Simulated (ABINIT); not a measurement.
Set up this calculation in ABINIT 10.8.3 (patched build), as the native input.

```yaml
Task: single point
Functional: PBE
Potentials_or_basis: JTH PAW PBE v2.0
Cutoff: 599 eV
k_mesh: 9 × 9 × 5
Occupations: fermi-dirac, width 0.05 eV
Spin: no spin polarisation
Fine-grid_cutoff: 1197.3 eV
Exchange_and_correlation_inside_the_PAW_spheres: full angular mesh (pawxcdev 0, this build's default; the released program takes 1)
```

InP:

```
In P
1.0
     4.16811    0.00000    0.00000
    -2.08406    3.60969    0.00000
     0.00000    0.00000    6.83999
In P
2 2
Cartesian
  0.0000 2.4065 0.0013
  2.0841 1.2032 3.4213
  0.0000 2.4065 2.5637
  2.0841 1.2032 5.9837
```

Measurements of this composition are mostly on another form, of space group No. 216.

The input as run:

run.abi

```
# Pseudopotentials
pp_dirpath "./"
pseudos "In.GGA_PBE-JTH.xml, P.GGA_PBE-JTH.xml"

# Structure
acell 7.8765875919 7.8765875918 12.9257079275
rprim
     1.0000000000     0.0000000000     0.0000000000
    -0.5000000000     0.8660254038     0.0000000000
     0.0000000000     0.0000000000     1.0000000000
ntypat 2
znucl 49 15
natom 4
typat 1 1 2 2
xred
     0.3333333333     0.6666666667     0.0001962500
     0.6666666667     0.3333333333     0.5001962500
     0.3333333333     0.6666666667     0.3748047500
     0.6666666667     0.3333333333     0.8748047500

# Plane-wave basis
ecut 22.0
pawecutdg 44.0

# k points
kptopt 1
ngkpt 9 9 5
nshiftk 1
shiftk 0.0 0.0 0.0

# Exchange and correlation
ixc 11

# Bands and occupations
nband 22
occopt 3
tsmear 0.00183747

# SCF cycle
nstep 100
tolvrs 1.0e-9

# Output
iomode 3
prtwf 0
prtden 0
prteig 0
prtebands 0
enunit 1
```

Potentials or basis: JTH PAW PBE v2.0.

Command:

```console
$ abinit run.abi > log 2>&1
```

It gave:

```json
{
 "Pressure": "1.7 GPa",
 "Band gap on the k mesh": "0.64 eV, direct",
 "Valence electrons inside the program's atomic spheres": "In 11.23; P 1.55"
}
```

Caveat: spin-orbit coupling is left out, which moves the levels of the heavy elements.

Run time: 100 s on 1 thread of Arm Neoverse V1 (shared host), peak memory 0.21 GiB.
